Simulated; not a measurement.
Input for the program (plane-wave DFT, PAW):

```yaml
crystal:
  lattice:
    - [-1.6735234221, 1.6735234221, 5.7139822352]
    - [1.6735234221, -1.6735234221, 5.7139822352]
    - [1.6735234221, 1.6735234221, -5.7139822352]
  atoms:
    - { symbol: Nb, position: [0.7500346828, 0.7500346828, 0.0] }
    - { symbol: Nb, position: [0.5000346828, 1.0000346828, 0.5] }
    - { symbol: P, position: [0.3325938922, 0.3325938922, 0.0] }
    - { symbol: P, position: [0.0825938922, 0.5825938922, 0.5] }
basis:
  ecutwfc: 420
kpoints:
  mp_grid: { grid: [18, 18, 18] }
  band_path:
    path:
      - [[0.0, 0.0, 0.0], [0.0, 0.0, 0.5], [0.25, 0.25, 0.25], [0.0, 0.5, 0.0], [0.0, 0.0, 0.0], [0.5, 0.5, -0.5], [0.27144499, 0.72855501, -0.27144499]]
      - [[-0.27144499, 0.27144499, 0.27144499], [0.0, 0.0, 0.0]]
      - [[0.0, 0.0, 0.5], [-0.04288998, 0.04288998, 0.5]]
      - [[0.5, 0.5, -0.04288998], [0.5, 0.5, -0.5]]
    npoints: 14
hamiltonian:
  xc: pbe
scf:
  occupations: { method: gaussian, width: 0.1 }
  n_extra_bands: 10
output:
  forces: true
  stress: true
  eigenvalues: true
  populations: true
  dos: { projected: true, de: 0.02, nscf_kmesh: { grid: [27, 27, 27] } }
  bader: true
  write_density: true
  write_potential: true
  elf: true
  volumetric_format: npy
```

Launched with
```bash
dft run input.yaml --threads 1 --pin off --max-ram 2560MiB --backend cpu --events-out ev --progress --plain --runs-dir out
```

Computed with DFT PBE, scalar-relativistic, plane waves, PAW.

Abridged output:

```
scf.n_extra_bands = 10 over 18 filled bands (N_el = 36.0): the run solves 28 bands
Pseudopotentials: kind: paw
Pseudopotential: Nb, paw, valence charge 13, recommended cutoff 420 eV (normal)
Pseudopotential: P, paw, valence charge 5, recommended cutoff 420 eV (normal)
Functional definition: PBE
Crystal: 4 atoms, lattice volume = 64.012 Å³
Basis set: ecut = 420 eV, 1231 PW (Γ), FFT grids on a1−a2, a2, a1+a3, exchange–correlation on 64×90×48 points (8 copies of the dense FFT grid, shifted against one another)
Bands: 28, of which v1, the nominal top of the filled ones, is band 18 counted from 1 (17 counted from 0)
Symmetry: 8 space group operations
Space group: I41md (ITA 109), of the structure as read, at distance tolerance 4.0e-5 Å
k-points: 480 of 5832 (time reversal used)
Initial density: superposition of atomic densities (neutral atoms: chi_scale 0, normalization atom), corrected by the library's trained network
Initial wavefunctions: pseudopotential atomic-orbital guess
Functional: x = pbe(κ = 0.804, μ = 0.21951497), c = pbe(β = 0.06672455)
SCF iter   1: F=—  HF=-10620.073081 eV  |F-HF|=—  |Δ(HF+E_count)|=         —  Δρ=8.05e-3  dr2=2.91e-2  ethr=1.77e-3  ⟨swp⟩=5.5  Hψ=64502  notcnv=0  defer=175
SCF iter   2: F=—  HF=-10620.072530 eV  |F-HF|=—  |Δ(HF+E_count)|=   5.50e-4  Δρ=4.71e-3  dr2=1.02e-2  ethr=8.08e-5  ⟨swp⟩=1.0  Hψ=17280  notcnv=0  defer=250
SCF iter   3: F=—  HF=-10620.072506 eV  |F-HF|=—  |Δ(HF+E_count)|=   2.40e-5  Δρ=4.80e-4  dr2=1.09e-4  ethr=2.83e-5  ⟨swp⟩=2.5  Hψ=17085  notcnv=0  defer=250
SCF iter   4: F=—  HF=-10620.072510 eV  |F-HF|=—  |Δ(HF+E_count)|=   4.06e-6  Δρ=9.08e-5  dr2=4.02e-6  ethr=3.04e-7  ⟨swp⟩=2.5  Hψ=21432  notcnv=0  defer=250
SCF iter   5: F=—  HF=-10620.072508 eV  |F-HF|=—  |Δ(HF+E_count)|=   1.78e-6  Δρ=2.37e-5  dr2=3.89e-7  ethr=1.12e-8  ⟨swp⟩=2.0  Hψ=18987  notcnv=0  defer=250
SCF iter   6: F=-10620.072508 eV  HF=-10620.072508 eV  |F-HF|=4.95e-9  |Δ(HF+E_count)|=   3.80e-9  Δρ=5.27e-6  dr2=2.12e-8  ethr=2.78e-10  ⟨swp⟩=12.5  Hψ=82819  notcnv=0
SCF 1 converged in 6 iterations: F = -10620.072508 eV  dr2 = 2.12e-8
SCF converged after 6 iterations
Free energy (F): -10620.072508 eV
Harris-Foulkes:  -10620.072508 eV  (|F-HF|=4.95e-9)
Internal energy: -10620.070530 eV  (E = F + TS)
E sigma→0 (E₀):  -10620.071519 eV
Entropy (-TS):   -0.001978 eV (-0.495 meV/atom)
Fermi energy:    14.965788 eV
--- Per-component energies (eV) ---
  E_band       = -143.530275
  E_kinetic    = 934.109681
  E_local      = -1719.731561  (includes V_loc(G=0)·N_el)
  E_nonlocal   = 304.798555
  E_hartree    = 559.259822
  E_xc         = -477.576593
  E_vxc        = -552.245593  (∫ρ·V_xc dr)
  E_paw        = -7284.866951  (= ΣΔE_a)
  E_vpaw       = -228.977159  (= ΣTr[D̂ρ^β])
  E_aug_tail   = 0.000022  (compensation charges beyond the density's cutoff)
  E_ewald      = -2936.063505
  E_smearing   = -0.001978  (= −TS)
--- Forces (eV/Å), atoms counted from 1 ---
  atom   1  Nb     0.00000000     0.00000000    -0.00061408
  atom   2  Nb     0.00000000     0.00000000    -0.00061408
  atom   3  P      0.00000000     0.00000000     0.00061402
  atom   4  P      0.00000000     0.00000000     0.00061402
--- Stress (GPa, compression-positive) ---
       -0.009530       0.000000       0.000000
        0.000000      -0.009530       0.000000
        0.000000       0.000000      -0.016144
  P = ⅓ Tr σ = -0.0117 GPa (-0.117 kbar)
--- Band table (eV; the first three rows and the last of 480) ---
  k-point 0: bands = ["-39.9429", "-39.9044", "-16.2236", "-16.0203", "-16.0203", "-15.8759", "-15.8759", "-15.8300", "2.2186", "4.6478", "8.7879", "11.9344", "12.7166", "12.7166", "12.8278", "13.2617", "13.6014", "13.6014", "15.7811", "16.5622", "17.6448", "18.1042", "18.1042", "18.3956", "19.0442", "19.0442", "20.9543", "21.1812"]
  k-point 1: bands = ["-39.9415", "-39.9037", "-16.2192", "-16.0290", "-16.0268", "-15.8851", "-15.8823", "-15.8287", "2.3029", "4.6759", "8.8302", "11.7946", "12.6503", "12.7405", "12.7658", "13.1325", "13.5949", "13.7008", "15.6457", "16.3612", "17.6196", "17.8755", "18.2864", "18.5449", "18.9878", "19.2813", "21.1982", "21.6319"]
  k-point 2: bands = ["-39.9376", "-39.9016", "-16.2070", "-16.0537", "-16.0449", "-15.9090", "-15.9006", "-15.8274", "2.5465", "4.7478", "8.9728", "11.4517", "12.3419", "12.5066", "12.5120", "13.1269", "13.7877", "13.9179", "15.3706", "15.8649", "17.5482", "17.7230", "18.6172", "18.7899", "18.9621", "19.7656", "21.8544", "22.6685"]
  k-point 479: bands = ["-39.9237", "-39.9237", "-16.0302", "-16.0302", "-16.0288", "-16.0288", "-15.8670", "-15.8670", "3.2076", "3.2076", "10.9444", "10.9444", "12.2484", "12.2484", "12.2879", "12.2879", "14.4276", "14.4276", "16.1456", "16.1456", "17.2885", "17.2885", "18.5723", "18.5723", "19.6296", "19.6296", "21.7885", "21.7885"]
--- Löwdin populations: 4 sites ---
  site symbol q [e]
     0     Nb     12.9093
     1     Nb     12.9093
     2      P      4.9602
     3      P      4.9602
  spilling = 0.007248 (of n_electrons = 36.000000)
--- Bader charges: 4 sites ---
  site symbol charge [e]  shift [e]
     0     Nb      1.1468     0.0018
     1     Nb      1.1467     0.0018
     2      P     -1.1468     0.0018
     3      P     -1.1467     0.0018
  estimated error of the sums over rays = 9.4e-4 e
```

Self-consistency was reached.

Time: 6.1 min on 1 thread of Intel(R) Xeon(R) Platinum 8259CL CPU @ 2.50GHz (Skylake/Cascade Lake), with other jobs on the host, peak memory 1.6 GiB.